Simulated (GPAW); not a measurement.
TaN:

```
Ta N
1.0
     2.93800    0.00000    0.00000
    -1.46900    2.54438    0.00000
     0.00000    0.00000    2.88300
Ta N
1 1
Direct
  0.00000 0.00000 0.50000
  0.66667 0.33333 0.00000
```

```yaml
Program: GPAW 26.7.0
Task: relaxation of cell and atoms
Functional: PBEsol
Dispersion: D3(BJ)+ATM
Potentials_or_basis: PAW data sets generated in the run's folder for this functional
Cutoff: 800 eV
Basis: pw
k_mesh: 9 × 9 × 8
Occupations: fermi-dirac, width 0.05 eV
Spin: no spin polarisation
```

At the start: pressure -10.4 GPa; volume 10.78 Å³/atom.

Question: How do energy, volume and symmetry change on relaxing?

Answer: Over 5 steps the energy falls by 9.2 meV/atom and the volume is 10.47 Å³/atom (-2.9 %); space group P-6m2 (No. 187, to 0.05 Å).

The path:
```
step  energy change (eV)  largest force (eV/Å)  pressure (GPa)  volume (Å³)
   1              0.0000                0.0000          -10.44        21.55
   2             -0.0146                0.0000           -5.23        21.23
   3             -0.0183                0.0000            0.18        20.92
   4             -0.0184                0.0000            0.01        20.93
   5             -0.0185                0.0000           -0.05        20.93
```

Final structure:
```xyz
2
Lattice="2.9078 0.0000 0.0000 -1.4539 2.5182 0.0000 0.0000 0.0000 2.8584" Properties=species:S:1:pos:R:3 pbc="T T T"
Ta    0.0000    0.0000    1.4292
N     1.4539    0.8394    0.0000
```

Caveat: the real-space grid changes only in steps as the cell moves; pairwise dispersion overbinds metals, which lowers pressure and volume.

Time and hardware: the GPAW run behind this (2 atoms in its input) took 65 s (wall time) on one thread of Arm Neoverse V2. The host was shared with other jobs.
